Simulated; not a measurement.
MnIr: convergence with smearing width

MnIr:

```
Ir Mn
1.0
     1.32460    0.76476    4.23986
    -1.32460    0.76476    4.23986
     0.00000   -1.52951    4.23986
Ir Mn
1 1
Cartesian
  0.0000 0.0000 0.0000
  0.0000 0.0000 6.3598
```

The cell comes from a database or a generator and needn't be the stable form of this composition.

- Program: an electronic-structure code
- Task: convergence study
- Functional: r2SCAN
- Potentials or basis: built-in PAW
- Cutoff: 500 eV (not typed: the program's choice for these potentials)
- k mesh: 10 × 10 × 10
- Occupations: gaussian, width 0.3 eV
- Spin: collinear spin, ferromagnetic start
- Starting moments: [0.6, 4.0] μB

These are the settings of the first run; the series varies smearing width, with any setting tied to it.

Hardware: 2 threads of Arm Neoverse V2, on a shared host.

| smearing width | energy less the tightest run, at zero smearing (meV/atom) | pressure (GPa) | absolute moment (μB) | SCF cycles | CPU time (s) | peak memory (GiB) |
| --- | --- | --- | --- | --- | --- | --- |
| 0.3 eV | 0.82 | 22.49 | 3.58 | 15 | 27 | 0.49 |
| 0.2 eV | 0.32 | 22.49 | 3.58 | 15 | 27 | 0.49 |
| 0.15 eV | 0.29 | 22.49 | 3.59 | 15 | 27 | 0.49 |
| 0.1 eV | 0.20 | 22.50 | 3.59 | 14 | 26 | 0.49 |
| 0.05 eV | 0.05 | 22.50 | 3.59 | 14 | 26 | 0.49 |
| 0.025 eV | 0.00 | 22.47 | 3.59 | 14 | 27 | 0.49 |
| 0.01 eV | 0.00 | 22.45 | 3.59 | 15 | 28 | 0.49 |
| 0.005 eV | 0.00 | 22.45 | 3.59 | 15 | 29 | 0.49 |

Against the tightest run, the energy stays within 1 meV/atom from 0.3 eV on; the pressure stays within 0.1 GPa from 0.3 eV on; the absolute moment stays within 0.02 μB from 0.3 eV on. Narrower smearing needs a denser k mesh, so at a fixed mesh the narrowest width isn't the most accurate. The tightest run that finished is the yardstick and may itself not be fully converged.

Caveat, for the tightest run too: the magnetic or orbital state may not be the lowest; so large a pressure means that the cell lies far from this level's equilibrium, or that cutoff or potentials fall short; the PAW data sets come from PBE, with cores solved anew for the run's functional, which leaves a small shift of forces and pressure. The run has no spin-orbit coupling, so splittings on Ir are missing.
